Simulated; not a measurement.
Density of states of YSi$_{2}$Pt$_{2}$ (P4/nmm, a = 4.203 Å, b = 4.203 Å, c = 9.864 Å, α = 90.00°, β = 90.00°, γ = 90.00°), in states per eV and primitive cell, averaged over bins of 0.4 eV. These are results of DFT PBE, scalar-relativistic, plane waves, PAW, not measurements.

Settings: cutoff 420 eV, Γ-centred mesh 8×8×4 on the computed 10-atom cell, Gaussian smearing of 0.10 eV; no spin polarisation.

The cell is relaxed at this level. The states (both spins) are summed by tetrahedra on a 12×12×6 mesh at the self-consistent density. Energies are bin centres; the table starts no lower than −8 eV and ends at 6 eV, or lower where the solved bands end.

It is a metal at this level.

```csv
E − E_F (eV),total,Pt 5d,Si 3p,Y 4d,Si 3s
-7.85,0.47,0.22,0.02,0.03,0.20
-7.45,0.00,0.00,0.00,0.00,0.00
-7.05,1.44,0.39,0.66,0.07,0.05
-6.65,4.26,1.57,1.58,0.19,0.14
-6.25,7.78,4.01,2.45,0.27,0.28
-5.85,8.35,4.74,2.43,0.26,0.17
-5.45,9.55,6.79,2.03,0.35,0.05
-5.05,11.22,8.26,2.20,0.31,0.05
-4.65,11.81,9.04,1.90,0.30,0.05
-4.25,15.83,12.86,1.32,0.52,0.09
-3.85,13.44,11.23,0.87,0.47,0.10
-3.45,8.54,6.88,0.72,0.34,0.14
-3.05,9.72,7.35,0.87,0.56,0.33
-2.65,4.63,3.01,0.74,0.33,0.21
-2.25,4.27,2.06,1.23,0.42,0.21
-1.85,4.51,1.69,1.50,0.65,0.27
-1.45,4.56,1.40,1.67,0.88,0.24
-1.05,4.98,1.30,1.76,1.27,0.21
-0.65,4.20,1.16,1.38,1.19,0.13
-0.25,5.21,1.95,1.40,1.29,0.11
0.15,4.53,1.18,1.22,1.51,0.17
0.55,3.06,0.70,0.83,0.93,0.21
0.95,3.48,0.75,0.78,1.13,0.39
1.35,3.02,0.57,0.68,1.30,0.16
1.75,3.21,0.48,0.70,1.38,0.26
2.15,3.53,0.51,0.82,1.39,0.45
2.55,5.73,0.66,1.16,2.73,0.53
2.95,8.86,0.81,1.44,4.71,0.75
3.35,10.17,0.73,1.47,5.60,0.78
3.75,8.39,0.58,1.29,3.95,0.75
4.15,8.24,0.57,1.49,3.25,0.66
4.55,6.88,0.43,1.68,2.48,0.37
4.95,6.08,0.37,1.81,1.91,0.28
5.35,5.33,0.32,1.64,1.28,0.17
5.75,5.64,0.32,1.96,1.01,0.14
```

The columns after the total are the main Löwdin projections on the occupied valence shells of the potentials; 6 others are left out. The rest of the total lies in those, in shells that are empty in the free atom, which aren't projected, and between the atoms.

Spin-orbit coupling is left out, which matters for the bands of heavy elements.

Whether YSi2Pt2 exists in this form wasn't checked.

Cost: 1 run of about 5 core-minutes, on Intel Xeon Platinum 8259CL (Skylake/Cascade Lake) (shared hosts).